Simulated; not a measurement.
## A crystal of cell content C8H16O8 at more than one level of theory

Plane-wave PAW calculations, scalar-relativistic unless spin-orbit coupling is named; Γ-centred meshes, relaxations with the symmetry kept. Pressure is positive in compression. No spin polarisation at the first level.

Cutoff 420 eV; k points 6×2×4 on the computed 32-atom cell (Γ-centred); Gaussian smearing, width 0.02 eV; no spin polarisation.

Structure relaxed with PBE+D3(BJ):

```cif
data_structure
_symmetry_space_group_name_H-M 'P 1'
_symmetry_Int_Tables_number 1
_cell_length_a 3.9435
_cell_length_b 13.1334
_cell_length_c 6.7673
_cell_angle_alpha 90.000
_cell_angle_beta 123.035
_cell_angle_gamma 90.000
_cell_volume 293.82
loop_
_atom_site_label
_atom_site_type_symbol
_atom_site_fract_x
_atom_site_fract_y
_atom_site_fract_z
_atom_site_occupancy
H1 H 0.85785 0.68361 0.31051 1
H2 H 0.14215 0.18361 0.18949 1
H3 H 0.14215 0.31639 0.68949 1
H4 H 0.85785 0.81639 0.81051 1
H5 H 0.76609 0.53489 0.69193 1
H6 H 0.23391 0.03489 0.80807 1
H7 H 0.23391 0.46511 0.30807 1
H8 H 0.76609 0.96511 0.19193 1
H9 H 0.50021 0.54427 0.83277 1
H10 H 0.49979 0.04427 0.66723 1
H11 H 0.49979 0.45573 0.16723 1
H12 H 0.50021 0.95573 0.33277 1
H13 H 0.93122 0.62520 0.92493 1
H14 H 0.06878 0.12520 0.57507 1
H15 H 0.06878 0.37480 0.07507 1
H16 H 0.93122 0.87480 0.42493 1
C1 C 0.39397 0.66611 0.59703 1
C2 C 0.60603 0.16611 0.90297 1
C3 C 0.60603 0.33389 0.40297 1
C4 C 0.39397 0.83389 0.09703 1
C5 C 0.66712 0.58847 0.77537 1
C6 C 0.33288 0.08847 0.72463 1
C7 C 0.33288 0.41153 0.22463 1
C8 C 0.66712 0.91153 0.27537 1
O1 O 0.04287 0.62854 0.42653 1
O2 O 0.95713 0.12854 0.07347 1
O3 O 0.95713 0.37146 0.57347 1
O4 O 0.04287 0.87146 0.92653 1
O5 O 0.48155 0.75703 0.60226 1
O6 O 0.51845 0.25703 0.89774 1
O7 O 0.51845 0.24297 0.39774 1
O8 O 0.48155 0.74297 0.10226 1
```

What changes with PBEsol (relaxed anew)?

```csv
level,cell,cutoff (eV),k mesh,primitive cell,V (Å³/atom),P (GPa; residual where relaxed),gap on mesh (eV)
PBE+D3(BJ),relaxed,420,6×2×4,"a = 3.94 Å, b = 13.13 Å, c = 6.77 Å, α = 90.00°, β = 123.03°, γ = 90.00°",9.2,0.00,5.10
PBEsol,relaxed,420,6×2×4,"a = 4.21 Å, b = 13.95 Å, c = 7.24 Å, α = 90.00°, β = 127.47°, γ = 90.00°",10.5,-0.01,5.21
```

The volumes differ by 14 %: in a crystal of weakly bound units the cell follows the treatment of dispersion, and a level without it swells.

Cost: 2 runs of about 51 core-minutes in all, on Intel Xeon Platinum 8375C (Ice Lake) (shared hosts).